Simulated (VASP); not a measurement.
# CaH2O2 (Portlandite) (P-3m1) in VASP: settings compared

Aim: see how the results for CaH2O2 (Portlandite) move with the level of theory and the settings. Levels: LDA, PBEsol. Tasks: band structure.

All numbers are computed with VASP 6.6.1; they aren't measurements. Logs are shortened: lines on timing, memory, paths and dates and some standing lists are left out, and cuts for length are marked.

### Step 1. The crystal as given

Symmetry: P-3m1, No. 164, trigonal system. The conventional cell has a = 3.589 Å, b = 3.589 Å, c = 4.911 Å, α = 90.00°, β = 90.00°, γ = 120.00°. Ca (site symmetry -3m) is surrounded by 6 O at 2.37 Å. O (site symmetry 3m) is surrounded by 1 H at 0.95 Å. H (site symmetry 3m) is surrounded by 1 O at 0.95 Å.

### Step 2. Band structure, LDA

File INCAR:

```
SYSTEM = CaH2O2
PREC = Accurate
ENCUT = 520
EDIFF = 1E-6
ISMEAR = 0
SIGMA = 0.02
LREAL = .False.
LASPH = .True.
NELM = 80
ALGO = Normal
ISIF = 2
LWAVE = .False.
LCHARG = .False.
NBANDS = 20
KPAR = 2
```

File KPOINTS:

```
Automatic mesh
0
Gamma
  10 10 6
  0 0 0
```

File POSCAR:

```
CaH2O2
1.0
    3.5890000000      0.0000000000      0.0000000000
   -1.7945000000      3.1081651742      0.0000000000
    0.0000000000      0.0000000000      4.9110000000
Ca O H
1 2 2
Direct
    0.0000000000      0.0000000000      0.0000000000
    0.6666666667      0.3333333333      0.2341000000
    0.3333333333      0.6666666667      0.7659000000
    0.6666666667      0.3333333333      0.4285000000
    0.3333333333      0.6666666667      0.5715000000
```

File KPOINTS_OPT:

```
path GMKGALHA,LM,KH
20
line-mode
reciprocal
 0.0000000000  0.0000000000  0.0000000000  G
 0.5000000000  0.0000000000  0.0000000000  M

 0.5000000000  0.0000000000  0.0000000000  M
 0.3333333333  0.3333333333  0.0000000000  K

 0.3333333333  0.3333333333  0.0000000000  K
 0.0000000000  0.0000000000  0.0000000000  G

 0.0000000000  0.0000000000  0.0000000000  G
 0.0000000000  0.0000000000  0.5000000000  A

 0.0000000000  0.0000000000  0.5000000000  A
 0.5000000000  0.0000000000  0.5000000000  L

 0.5000000000  0.0000000000  0.5000000000  L
 0.3333333333  0.3333333333  0.5000000000  H

 0.3333333333  0.3333333333  0.5000000000  H
 0.0000000000  0.0000000000  0.5000000000  A

 0.5000000000  0.0000000000  0.5000000000  L
 0.5000000000  0.0000000000  0.0000000000  M

 0.3333333333  0.3333333333  0.0000000000  K
 0.3333333333  0.3333333333  0.5000000000  H
```

Potentials or basis: VASP PAW LDA potentials, release 64 (Ca_sv, O, H).

Run with:

```
cat potpaw_LDA.64/Ca_sv/POTCAR potpaw_LDA.64/O/POTCAR potpaw_LDA.64/H/POTCAR > POTCAR
mpirun -np 2 vasp_std > vasp.out
```

OUTCAR:

```text
SYSTEM = CaH2O2
   PREC = Accurate
   ENCUT = 520
   EDIFF = 1E-6
   ISMEAR = 0
   LREAL = .False.
   LASPH = .True.
   NELM = 80
   ISIF = 2

 ion  position               nearest neighbor table
   1  0.000  0.000  0.000-   2 2.37   3 2.37   2 2.37   3 2.37   2 2.37   3 2.37
   2  0.667  0.333  0.234-   4 0.95   1 2.37   1 2.37   1 2.37
   3  0.333  0.667  0.766-   5 0.95   1 2.37   1 2.37   1 2.37
   4  0.667  0.333  0.428-   2 0.95
   5  0.333  0.667  0.572-   3 0.95

  LATTYP: Found a hexagonal cell.
 ALAT       =     3.5890000000
 C/A-ratio  =     1.3683477292

  Lattice vectors:

 A1 = (   3.5890000000,   0.0000000000,   0.0000000000)
 A2 = (  -1.7945000000,   3.1081651742,   0.0000000000)
 A3 = (   0.0000000000,   0.0000000000,   4.9110000000)

Analysis of symmetry for initial positions (statically):
=====================================================================
 Subroutine PRICEL returns:
 Original cell was already a primitive cell.

 Routine SETGRP: Setting up the symmetry group for a
 hexagonal supercell.

 Subroutine GETGRP returns: Found 12 space group operations
 (whereof 12 operations were pure point group operations)
 out of a pool of 24 trial point group operations.

The static configuration has the point symmetry D_3d.

Analysis of symmetry for dynamics (positions and initial velocities):
=====================================================================
 Subroutine PRICEL returns:
 Original cell was already a primitive cell.

 Routine SETGRP: Setting up the symmetry group for a
 hexagonal supercell.

 Subroutine GETGRP returns: Found 12 space group operations
 (whereof 12 operations were pure point group operations)
 out of a pool of 24 trial point group operations.

The dynamic configuration has the point symmetry D_3d.

 Subroutine INISYM returns: Found 12 space group operations
 (whereof 12 operations are pure point group operations),
 and found     1 'primitive' translations

----------------------------------------------------------------------------------------

                                     Primitive cell

  volume of cell :      54.7832

  direct lattice vectors                    reciprocal lattice vectors
     3.589000000  0.000000000  0.000000000     0.278629145  0.160866612  0.000000000
    -1.794500000  3.108165174  0.000000000     0.000000000  0.321733223  0.000000000
     0.000000000  0.000000000  4.911000000     0.000000000  0.000000000  0.203624516

  length of vectors
     3.589000000  3.589000000  4.911000000     0.321733223  0.321733223  0.203624516

  position of ions in fractional coordinates (direct lattice)
     0.000000000  0.000000000  0.000000000
     0.666666667  0.333333333  0.234100000
     0.333333333  0.666666667  0.765900000
     0.666666667  0.333333333  0.428500000
     0.333333333  0.666666667  0.571500000

  ion indices of the primitive-cell ions
   primitive index   ion index
                 1           1
                 2           2
                 3           3
                 4           4
                 5           5

----------------------------------------------------------------------------------------

 KPOINTS: Automatic mesh

Automatic generation of k-mesh.
 Grid dimensions read from file:
 generate k-points for:   10   10    6

 Generating k-lattice:

  Cartesian coordinates                     Fractional coordinates (reciprocal lattice)
     0.027862914  0.016086661  0.000000000     0.100000000  0.000000000  0.000000000
     0.000000000  0.032173322  0.000000000     0.000000000  0.100000000  0.000000000
     0.000000000  0.000000000  0.033937419     0.000000000  0.000000000  0.166666667

  Length of vectors
     0.032173322  0.032173322  0.033937419

  Shift w.r.t. Gamma in fractional coordinates (k-lattice)
     0.000000000  0.000000000  0.000000000

 Subroutine IBZKPT returns following result:
 ===========================================

 Found     72 irreducible k-points:

 Following reciprocal coordinates:
            Coordinates               Weight
  0.000000  0.000000  0.000000      1.000000
  0.100000  0.000000  0.000000      6.000000
  0.200000  0.000000  0.000000      6.000000
  0.300000  0.000000  0.000000      6.000000
  0.400000 -0.000000  0.000000      6.000000
  0.500000 -0.000000  0.000000      3.000000
[... 16 lines left out ...]
  0.000000  0.400000  0.166667      6.000000
  0.500000 -0.000000  0.166667      6.000000
 [... further k-points ...]
   k-points           NKPTS =     72   k-points in BZ     NKDIM =     72   number of bands    NBANDS=     20
   number of dos      NEDOS =    301   number of ions     NIONS =      5
   total plane-waves  NPLWV =  31360
   dimension x,y,z NGX =    28 NGY =   28 NGZ =   40
   dimension x,y,z NGXF=    56 NGYF=   56 NGZF=   80
   ions per type =               1   2   2
   NGX,Y,Z   is equivalent  to a cutoff of  12.97, 12.97, 13.54 a.u.
   NGXF,Y,Z  is equivalent  to a cutoff of  25.94, 25.94, 27.08 a.u.
 SYSTEM =  CaH2O2
   PREC   = accura    normal or accurate (medium, high low for compatibility)
   ISTART =      0    job   : 0-new  1-cont  2-samecut
   ICHARG =      2    charge: 1-file 2-atom 10-const
   ISPIN  =      1    spin polarized calculation?
   LNONCOLLINEAR =      F non collinear calculations
   LSORBIT =      F    spin-orbit coupling
   LASPH  =      T    aspherical Exc in radial PAW
   ENCUT  =  520.0 eV  38.22 Ry    6.18 a.u.   6.67  6.67  9.13*2*pi/ulx,y,z
   NELM   =     80;   NELMIN=  2; NELMDL= -5     # of ELM steps
   EDIFF  = 0.1E-05   stopping-criterion for ELM
   LREAL  =      F    real-space projection
   EDIFFG = 0.1E-04   stopping-criterion for IOM
   NSW    =      0    number of steps for IOM
   IBRION =     -1    ionic relax: 0-MD 1-quasi-New 2-CG
   NFREE  =      0    steps in history (QN), initial steepest desc. (CG)
   ISIF   =      2    stress and relaxation
   ISYM   =      2    0-nonsym 1-usesym 2-fastsym
   POTIM  = 0.5000    time-step for ionic-motion
   TEBEG  =    0.0;   TEEND  =   0.0 temperature during run
   PSTRESS=    0.0 pullay stress
   NELECT =      24.0000    total number of electrons
   NUPDOWN=      -1.0000    fix difference up-down
   EMIN   =  10.00;   EMAX   =-10.00  energy-range for DOS
   EFERMI =   0.00;   METHOD = LEGACY
   ISMEAR =     0;   SIGMA  =   0.02  broadening in eV -4-tet -1-fermi 0-gaus
   EFERMI_NEDOS =   21; number of points for ismear=-14 and -15
   IALGO  =     38    algorithm
   IMIX   =      4    mixing-type and parameters
     AMIX     =   0.40;   BMIX     =  1.00
     AMIX_MAG =   1.60;   BMIX_MAG =  1.00
  volume/ion in A,a.u.               =      10.96        73.94
  Fermi-wavevector in a.u.,A,eV,Ry     =   1.243358  2.349605 21.033768  1.545938
  Thomas-Fermi vector in A             =   2.377672
   LORBIT       =      0    0 simple, 1 ext, 2 COOP (PROOUT), +10 PAW based schemes
   GGA     = CA    functional components
   LHFCALC =     F    Hartree Fock is set to
   AEXX    =    0.0000 exact exchange contribution
   IVDW    =     0    specifies the selected vdW correction
   LEPSILON=     F    determine dielectric tensor
   LRPA    =     F    only Hartree local field effects (RPA)
 non-spin polarized calculation
 Gauss-broadening in eV      SIGMA  =   0.02
  energy-cutoff  :      520.00
  volume of cell :       54.78
 maximum number of plane-waves:      1506
 NGX is ok and might be reduce to    28
   NGX = 13   NGY = 13   NGZ = 19

 number of electron      24.0000002 magnetization

 Free energy of the ion-electron system (eV)
  ---------------------------------------------------
  ext. energy  EPLUGINS =         0.00000000
  ---------------------------------------------------
  free energy    TOTEN  =       -30.22531153 eV

  energy without entropy =      -30.22531153  energy(sigma->0) =      -30.22531153

 E-fermi :  -0.4510     XC(G=0):  -9.5970

 val. band max:       -0.6596485401   @ k =   0.0000   0.0000   0.0000
 cond. band min:       3.2735690335   @ k =   0.0000   0.0000   0.0000
 fundamental gap:      3.9332175737
 Fermi energy:        -0.4509688475

 k-point     1 :       0.0000    0.0000    0.0000
  band No.  band energies     occupation
      1     -37.1823      2.00000
      2     -19.0444      2.00000
      3     -18.3846      2.00000
      4     -18.3846      2.00000
      5     -17.8015      2.00000
      6     -16.5903      2.00000
[... 12 lines left out ...]
     19       8.9893      0.00000
     20      11.9115      0.00000

 k-point     2 :       0.1000    0.0000    0.0000
  band No.  band energies     occupation
      1     -37.1783      2.00000
      2     -19.0126      2.00000
      3     -18.5615      2.00000
      4     -18.3930      2.00000
      5     -17.6237      2.00000
      6     -16.6385      2.00000
[... 12 lines left out ...]
     19       9.1730      0.00000
     20      11.9560      0.00000

 k-point     3 :       0.2000    0.0000    0.0000
  band No.  band energies     occupation
      1     -37.1676      2.00000
      2     -18.9498      2.00000
      3     -18.8192      2.00000
      4     -18.4146      2.00000
      5     -17.3452      2.00000
      6     -16.7595      2.00000
[... 12 lines left out ...]
     19       9.8001      0.00000
     20      12.0472      0.00000

 k-point     4 :       0.3000    0.0000    0.0000
  band No.  band energies     occupation
      1     -37.1544      2.00000
      2     -19.1260      2.00000
      3     -18.7560      2.00000
      4     -18.4412      2.00000
      5     -17.1920      2.00000
      6     -16.8423      2.00000
[... 429 lines left out ...]
 k-point    23 :       0.0000    0.4000    0.1667
  band No.  band energies     occupation
      1     -37.1436      2.00000
      2     -19.2868      2.00000
      3     -18.6224      2.00000
      4     -18.4624      2.00000
      5     -17.2560      2.00000
      6     -16.7873      2.00000
[... 12 lines left out ...]
     19       9.4833      0.00000
     20      11.5108      0.00000

 k-point    24 :       0.5000   -0.0000    0.1667
  band No.  band energies     occupation
      1     -37.1395      2.00000
      2     -19.3356      2.00000
      3     -18.5621      2.00000
      4     -18.4704      2.00000
      5     -17.3786      2.00000
      6     -16.6832      2.00000
[... 12 lines left out ...]
     19       9.8266      0.00000
     20      11.4118      0.00000

 [... further k-points ...]

------------------------ aborting loop because EDIFF is reached ----------------------------------------

  FORCE on cell =-STRESS in cart. coord.  units (eV):
  Direction    XX          YY          ZZ          XY          YZ          ZX
  --------------------------------------------------------------------------------------
  -------------------------------------------------------------------------------------
  Total       -1.5846037     -1.5846037      1.1002148      0.0000000      0.0000000      0.0000000
  in kB      -46.3429602    -46.3429602     32.1766318      0.0000000      0.0000000      0.0000000
  external PRESSURE =     -20.1697629 kB  Pullay stress =       0.0000000 kB

 VOLUME and BASIS-vectors are now :
 -----------------------------------------------------------------------------
  energy-cutoff  :      520.00
  volume of cell :       54.78
      direct lattice vectors                 reciprocal lattice vectors
     3.589000000  0.000000000  0.000000000     0.278629145  0.160866612  0.000000000
    -1.794500000  3.108165174  0.000000000     0.000000000  0.321733223  0.000000000
     0.000000000  0.000000000  4.911000000     0.000000000  0.000000000  0.203624516

 POSITION                                       TOTAL-FORCE (eV/Angst)
 -----------------------------------------------------------------------------------
      0.00000      0.00000      0.00000         0.000000      0.000000      0.000000
      1.79450      1.03606      1.14967         0.000000      0.000000     -1.468019
     -0.00000      2.07211      3.76133        -0.000000      0.000000      1.468019
      1.79450      1.03606      2.10436         0.000000     -0.000000      1.326741
     -0.00000      2.07211      2.80664         0.000000      0.000000     -1.326741
 -----------------------------------------------------------------------------------
    total drift:                                0.000000     -0.000000      0.000000

  FREE ENERGIE OF THE ION-ELECTRON SYSTEM (eV)
  ---------------------------------------------------
  free  energy   TOTEN  =       -30.2253115281 eV

  energy  without entropy=      -30.2253115281  energy(sigma->0) =      -30.22531153
```

It took 70 s on 2 MPI ranks of Intel Xeon Platinum 8259CL at 2.50GHz (Skylake/Cascade Lake), shared host; peak memory 0.24 GiB.

What came out:

- Free energy: -30.2253 eV
- Pressure: -2.0 GPa
- Largest force: 1.468 eV/Å
- Band gap on the k mesh: 3.93 eV, direct
- Band gap along the path: 3.93 eV, direct

Forces in eV/Å, atoms in the order of the input:
```
Ca   0.000  0.000  0.000
O    0.000  0.000 -1.468
O    0.000  0.000  1.468
H    0.000  0.000  1.327
H    0.000  0.000 -1.327
```

Levels at the corners of the path, in eV from the valence-band top:
```
point  band 9  band 10  band 11  band 12  band 13  band 14  band 15  band 16
    Γ   -1.14    -1.14     0.00     0.00     3.93     7.42     7.84     7.84
    M   -2.00    -0.88    -0.69    -0.64     5.83     7.15     7.53     9.05
    M   -2.00    -0.88    -0.69    -0.64     5.83     7.15     7.53     9.05
    K   -1.65    -1.26    -1.26    -0.21     6.67     7.04     7.04     9.06
    K   -1.65    -1.26    -1.26    -0.21     6.67     7.04     7.04     9.06
    Γ   -1.14    -1.14     0.00     0.00     3.93     7.42     7.84     7.84
    Γ   -1.14    -1.14     0.00     0.00     3.93     7.42     7.84     7.84
    A   -0.99    -0.99    -0.20    -0.20     5.41     7.02     7.68     7.68
    A   -0.99    -0.99    -0.20    -0.20     5.41     7.02     7.68     7.68
    L   -1.35    -1.01    -0.98    -0.32     6.64     7.52     8.18     8.66
    L   -1.35    -1.01    -0.98    -0.32     6.64     7.52     8.18     8.66
    H   -1.11    -1.11    -1.04    -0.87     7.78     7.78     8.10     8.97
    H   -1.11    -1.11    -1.04    -0.87     7.78     7.78     8.10     8.97
    A   -0.99    -0.99    -0.20    -0.20     5.41     7.02     7.68     7.68
    L   -1.35    -1.01    -0.98    -0.32     6.64     7.52     8.18     8.66
    M   -2.00    -0.88    -0.69    -0.64     5.83     7.15     7.53     9.05
    K   -1.65    -1.26    -1.26    -0.21     6.67     7.04     7.04     9.06
    H   -1.11    -1.11    -1.04    -0.87     7.78     7.78     8.10     8.97
```

Caveat: forces of over 1 eV/Å show positions far from the minimum, so gaps and moduli don't describe the material at rest.

[end of part 1 of 2]
